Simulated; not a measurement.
V₂O₃ — field gradients at the nuclei

The cell is a COD entry whose atoms were relaxed with PBE, the cell held.

Space group C2/c (No. 15); a = 8.6096, b = 5.0027, c = 5.5432 Å, β = 122.98°.

| site | Wyckoff | site symmetry | x | y | z |
| --- | --- | --- | --- | --- | --- |
| V | 8f | 1 | 0.4096 | 0.2486 | 0.9743 |
| O5 | 8f | 1 | 0.8387 | 0.9131 | 0.2472 |
| O9 | 4e | 2 | 0.5000 | 0.0721 | 0.7500 |

One atom of each set is listed; the run and its k-mesh use a cell of 10 atoms with edges of 4.98, 4.98, 5.54 Å.

All values are calculated (DFT, r2SCAN, plane waves and PAW, scalar-relativistic, collinear spin, 500 eV cutoff, Γ-centred 9×9×8 k-points, Fermi–Dirac smearing 0.05 eV), not measured. Start moments as typed (μB): 2 on each V, none on the rest.

Conventions: |V_zz| ≥ |V_yy| ≥ |V_xx|, η = (V_xx − V_yy)/V_zz, C_Q = eQV_zz/h.

51V: I = 7/2, Q = -52.00 mb; 17O: I = 5/2, Q = -25.58 mb. Q values from Pyykkö, Mol. Phys. 116, 1328 (2018).

Problem. What field gradients does the calculation give at each kind of site?

Solution. 

```json
{"site": "V", "atoms": "4", "first shell": "6 O at 1.97–2.08 Å", "V_zz (10²¹ V/m²)": "3.54", "η": "0.52", "C_Q (MHz)": "-4.44"}
{"site": "O5", "atoms": "4", "first shell": "4 V at 1.97–2.08 Å", "V_zz (10²¹ V/m²)": "-3.73", "η": "0.28", "C_Q (MHz)": "2.31"}
{"site": "O9", "atoms": "2", "first shell": "4 V at 2.00–2.05 Å", "V_zz (10²¹ V/m²)": "-4.27", "η": "0.15", "C_Q (MHz)": "2.64"}
```

At this cell the principal stresses reach 5 GPa in size with r2SCAN, which can matter for small gradients. The largest force is 1.0 eV/Å, so the atoms aren't at the calculated equilibrium and relaxing them would move these values. The program didn't check the stability of this electronic state in full, so a lower one may lie near. The run finds no gap above 0.1 eV (a metal, or nearly one), so the gradients can move by 10 % or more with the k-mesh. Semilocal functionals can leave a metal where correlation in the d or f shell opens a gap in the real compound, and that would change the values at and beside V. Measured V2O3 orders antiferromagnetically, but in this run all moments are parallel, as the start or the cell imposes: fields and spin densities carried over to other atoms belong to this order alone, and gaps, moments and gradients can differ too.

Cost: the run behind this (10 atoms in its input) took 1.7 min of wall time on 4 threads of Intel Xeon Platinum 8488C (Sapphire Rapids), with a peak memory of 2.2 GiB. Command: `dft run input.yaml --threads 4 --pin off --max-ram 8192MiB --backend cpu --events-out ev --progress --plain --runs-dir out`. The host was shared, and the program was a development build.
